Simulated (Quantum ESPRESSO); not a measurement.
K2S in Quantum ESPRESSO: the effect of functional

The system is K2S.

```
K S
1.0
     0.00000    3.70694    3.70694
     3.70694    0.00000    3.70694
     3.70694    3.70694    0.00000
K S
2 1
Direct
  0.25000 0.25000 0.25000
  0.75000 0.75000 0.75000
  0.00000 0.00000 0.00000
```

The cell is a database's computed one.

Alike in all runs:

| Item | Value |
| --- | --- |
| Program | Quantum ESPRESSO 7.5 |
| Task | dielectric tensor |
| k mesh | 4 × 4 × 4, shifted |
| Occupations | fermi-dirac, width 0.05 eV |
| Spin | no spin polarisation |

Q: One run gave: pressure 1.2 GPa; dielectric constant 3.05 mean. Which functional did it use?
A. WC
B. PBEsol
C. BLYP
D. AM05
E. LDA

A: C.

```tsv
functional	potentials or basis	cutoff	pressure (GPa)	dielectric constant (mean)
LDA	PseudoDojo 0.4.1 SR LDA standard	980 eV	-1.8	3.22
PBEsol	PseudoDojo 0.4.1 SR PBEsol standard	1007 eV	-0.6	3.15
WC	PseudoDojo 0.4.1 SR PBE standard	1007 eV	-0.5	3.14
BLYP	PseudoDojo 0.4.1 SR PBE standard	1007 eV	1.2	3.05
AM05	PseudoDojo 0.4.1 SR PBE standard	1007 eV	0.0	3.08
```

Caveats: the potentials were made for another functional, which shifts forces and pressure (some runs).

Runs at the PBE level aren't shown here.

Cost: 5 timed runs behind this (inputs of 3 atoms) needed 3 to 6.2 min of wall time each (median 5.8 min), on one thread of Intel Xeon Platinum 8375C (Ice Lake). The hosts were shared with other jobs.
